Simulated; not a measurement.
The calculation used DFT r2SCAN, scalar-relativistic, plane waves, PAW. Settings: cutoff 500 eV, Γ-centred meshes no coarser than 0.19 Å⁻¹ for metals and 0.3 Å⁻¹ for insulators (2π included), Gaussian smearing.

These are static lattice energies at zero pressure. Larger cells and other orderings weren't all tried, so the list isn't exhaustive. The k mesh leaves about 4 meV/atom of noise in metals. Spin–orbit coupling is left out. No run is spin-polarised.

14 distinct structures were compared, and only named types are asked about.

Problem. Which is lower for Re, the alpha-gallium or the beta-tin structure, and by how much?

Solution. The alpha-gallium structure, by 279 meV/atom. It takes 16.8 Å³/atom against 16.2.

Problem. Which is lower for Re, the bcc or the omega structure, and by how much?

Solution. The omega structure, by 95 meV/atom. It takes 14.9 Å³/atom against 14.8.

Problem. Which is lower for Re, the hcp or the beta-tungsten (A15) structure, and by how much?

Solution. The hcp structure, by 153 meV/atom. It takes 14.7 Å³/atom against 14.9.

Cost: 22 of the runs behind this (r2SCAN cell relaxation) took 18 s to 9.4 min of wall time each (median 69 s), on 1 to 4 threads of Arm Neoverse N1 or Arm Neoverse V2 (where recorded). Some hosts were shared, and the program was a development build.
